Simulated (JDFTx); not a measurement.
Fe:

```xyz
1
Lattice="-1.4430 1.4430 1.4430 1.4430 -1.4430 1.4430 1.4430 1.4430 -1.4430" Properties=species:S:1:pos:R:3 pbc="T T T"
Fe    0.0000    0.0000    0.0000
```

| Item | Value |
| --- | --- |
| Program | JDFTx 1.7.0 (patched build) |
| Task | relaxation of cell and atoms |
| Functional | PBE |
| Potentials or basis | PseudoDojo-SR-PBE-0.5-standard with smoothed tails |
| Cutoff | 1225 eV |
| Density cutoff | 4898 eV |
| k mesh | 10 × 10 × 10 |
| Occupations | fermi-dirac, width 0.05 eV |
| Spin | no spin polarisation |

At the start: pressure -26.9 GPa; volume 12.02 Å³/atom.

Task: Where does the relaxation end?

Result: Over 6 steps the energy falls by 146.4 meV/atom and the volume is 10.48 Å³/atom (-12.8 %); space group Im-3m (No. 229, to 0.05 Å).

The path:
| step | energy change (eV) | largest force (eV/Å) | pressure (GPa) | volume (Å³) |
| --- | --- | --- | --- | --- |
| 1 | 0.0000 | 0.0000 | -26.93 | 12.02 |
| 2 | -0.0642 | 0.0000 | -21.57 | 11.60 |
| 3 | -0.1440 | 0.0000 | 4.62 | 10.31 |
| 4 | -0.1464 | 0.0000 | -0.08 | 10.49 |
| 5 | -0.1464 | 0.0000 | -0.01 | 10.48 |
| 6 | -0.1464 | 0.0000 | 0.00 | 10.48 |

Final structure:
```
Fe
1.0
    -1.37871    1.37871    1.37871
     1.37871   -1.37871    1.37871
     1.37871    1.37871   -1.37871
Fe
1
Direct
  0.00000 0.00000 0.00000
```

Caveat: the plane waves are those of the starting cell, so after so large a change of volume the result is rough; the run has no spin polarisation.

Timing: the PBE cell relaxation behind this took 69 s (wall time) on one thread of Arm Neoverse V2. Command: `jdftx -c 1 -i Fe.in -o Fe.out`. The host was shared with other jobs.
